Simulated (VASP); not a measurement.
Crystal: H8N2O.

```
CELL_PARAMETERS angstrom
8.82431 0.00000 0.00000
0.00000 4.44350 0.00000
0.00000 0.00000 8.75880
ATOMIC_POSITIONS crystal
H 0.85347 0.25000 0.30031
H 0.83101 0.55026 0.49836
H 0.58753 0.56542 0.36964
H 0.56845 0.25000 0.58436
H 0.58753 0.93458 0.36964
H 0.83101 0.94974 0.49836
H 0.68184 0.25000 0.17114
H 0.01953 0.25000 0.42619
H 0.35346 0.25000 0.19969
H 0.18184 0.25000 0.32886
H 0.08753 0.56542 0.13036
H 0.33101 0.55026 0.00164
H 0.06845 0.25000 0.91564
H 0.51953 0.25000 0.07380
H 0.33101 0.94974 0.00164
H 0.08753 0.93458 0.13036
H 0.14653 0.75000 0.69969
H 0.16899 0.44974 0.50164
H 0.41247 0.43458 0.63036
H 0.98047 0.75000 0.57381
H 0.16899 0.05026 0.50164
H 0.41247 0.06542 0.63036
H 0.43155 0.75000 0.41564
H 0.31816 0.75000 0.82886
H 0.64653 0.75000 0.80031
H 0.66899 0.05026 0.99836
H 0.93155 0.75000 0.08436
H 0.81816 0.75000 0.67114
H 0.66899 0.44974 0.99836
H 0.48047 0.75000 0.92619
H 0.91247 0.06542 0.86964
H 0.91247 0.43458 0.86964
N 0.63636 0.25000 0.06218
N 0.13636 0.25000 0.43782
N 0.36364 0.75000 0.93782
N 0.86364 0.75000 0.56218
N 0.47800 0.25000 0.65764
N 0.97800 0.25000 0.84236
N 0.52200 0.75000 0.34236
N 0.02200 0.75000 0.15764
O 0.79309 0.25000 0.39387
O 0.29309 0.25000 0.10613
O 0.20691 0.75000 0.60613
O 0.70691 0.75000 0.89387
```

The cell comes from a database or a generator and needn't be the stable form of this composition.

Base run:

```yaml
Program: VASP 6.6.1
Functional: PBE
Potentials_or_basis: VASP PAW PBE potentials, release 64 (H, N, O)
Cutoff: 520 eV
k_mesh: 3 × 5 × 3
Occupations: fermi-dirac, width 0.02 eV
Spin: no spin polarisation
```

Its results: band gap on the k mesh 3.91 eV, indirect (least direct gap 4.04 eV); pressure -0.9 GPa; largest force 0.304 eV/Å.

The run is repeated on the same cell with these changes: functional from PBE to RPBE. What comes out?

Band gap on the k mesh 4.15 eV, indirect (least direct gap 4.29 eV); pressure 0.4 GPa; largest force 0.305 eV/Å.

RPBE binds less tightly than PBE, so the same cell stands under more pressure.

Caveats: an odd mesh through Γ misses points on the zone boundary, where band edges often lie; the PAW data sets were made with another functional, which shifts forces and pressure a little (some runs).

Two timed runs behind this (inputs of 44 atoms) needed 12 min of wall time each, on one MPI rank of Intel Xeon Platinum 8259CL (Skylake/Cascade Lake). Launch command: `mpirun -np 1 vasp_std > vasp.out`. The hosts were shared, so the times are rough.
